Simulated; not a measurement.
YbSe:

```
Yb Se
1.0
     0.00000    2.93350    2.93350
     2.93350    0.00000    2.93350
     2.93350    2.93350    0.00000
Yb Se
1 1
Cartesian
  0.0000 0.0000 0.0000
  2.9335 2.9335 2.9335
```

Base run:

```yaml
Program: an electronic-structure code
Functional: PBEsol
Potentials_or_basis: all-electron LAPW, non-relativistic
Cutoff: 220 eV
Density_cutoff: 879 eV
Basis_error_allowed: 0.001 eV/atom
k_mesh: 8 × 8 × 8
Occupations: fermi-dirac, width 0.05 eV
Spin: collinear spin, ferromagnetic start
Starting_moments: "[1.0, 0.0] μB"
```

Its results: pressure 4.6 GPa; net moment 0.00 μB per cell.

Task: After a change of settings the same cell gave: pressure -3.5 GPa; net moment 0.00 μB per cell. Which change was it?
A. potentials or basis from all-electron LAPW, non-relativistic to all-electron LAPW, scalar-relativistic; hubbard terms from none to Yb f U = 4 eV
B. functional from PBEsol to LDA; potentials or basis from all-electron LAPW, non-relativistic to all-electron LAPW, scalar-relativistic
C. potentials or basis from all-electron LAPW, non-relativistic to all-electron PAW datasets made for the crystal

Result: C.

Caveats: an open f shell can end in a state above the lowest; relativity is left out, which matters for the heavier elements (some runs).

Not every run made on this cell is shown here.

Timing: 9 timed runs behind this (inputs of 2 atoms) took 26 s to 3 min of wall time each (median 39 s), on 2 threads of various AMD EPYC, Arm Neoverse and Intel Xeon processors. Among them: PBEsol band structure (4 runs), 26 to 39 s each; LDA band structure, 38 s. This isn't a like-for-like benchmark. The hosts were shared, and the program was a development build.
